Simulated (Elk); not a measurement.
The cell is COD entry 1538006, as deposited and not checked against the literature; nothing was relaxed.

A run on MgPd: DFT, PBE, all-electron APW+lo, Dirac cores, scalar-relativistic bands (Elk 11.2.3 with local patches). The input:

```
tasks
  0
  110
  115

xctype
  20

rgkmax
  8.0

gmaxvr
  16.0

lmaxapw
  10

lmaxo
  7

lmaxi
  3

nrmtscf
  2.0

nempty
  8

epspot
  1e-06

epsengy
  1e-05

maxscl
  60

hmaxvr
  6.0

lradstp
  4

swidth
  0.003

mixtype
  0

beta0
  0.8

tforce
  .true.

sppath
  './'

avec
  5.97153455382 0.00000000000 0.00000000000
  0.00000000000 5.97153455382 0.00000000000
  0.00000000000 0.00000000000 5.97153455382

atoms
  2
  'Mg.in'
  1
  0.000000000000 0.000000000000 0.000000000000   0.000 0.000 0.000
  'Pd.in'
  1
  0.500000000000 0.500000000000 0.500000000000   0.000 0.000 0.000

ngridk
  10 10 10
```

Sphere radii set in the species files: Mg 2.18, Pd 2.58 bohr.

Total energy and RMS change of the potential by loop (first and last loops):

```
loop        E (Ha)  RMS ΔV (Ha)
   1  -5228.201247            –
   2  -5304.759790     1.06e+00
   3  -5133.741660     2.23e+00
   4  -5422.534445     3.32e+00
   5  -5047.283192     4.22e+00
  53  -5032.926476     4.63e+00
  54  -5441.699513     4.19e+00
  55  -5082.020930     3.66e+00
  56  -5454.230233     4.10e+00
  57  -5032.926476     4.63e+00
  58  -5441.699513     4.19e+00
  59  -5082.020930     3.66e+00
  60  -5454.230233            –
```

Messages:

```
Warning(linengy): could not find 1 linearisation energies in s.c. loop 6
Warning(linengy): could not find 1 linearisation energies in s.c. loop 10
[...]
Warning(linengy): could not find 1 linearisation energies in s.c. loop 58
Warning(rhonorm): total charge density incorrect for s.c. loop 1
 Calculated :    58.42465647
 Required   :    58.00000000
```

Q: Can this result be used?

A: No. The loop stopped after 60 iterations without meeting its targets: with linear mixing, beta0 = 0.8 the potential runs away or oscillates, and any warnings on linearisation energies follow from that.

The Elk run behind this (2 atoms in its input) lasted 1.8 min of wall time on one thread (processor not recorded). Command: `OMP_NUM_THREADS=1 elk`.
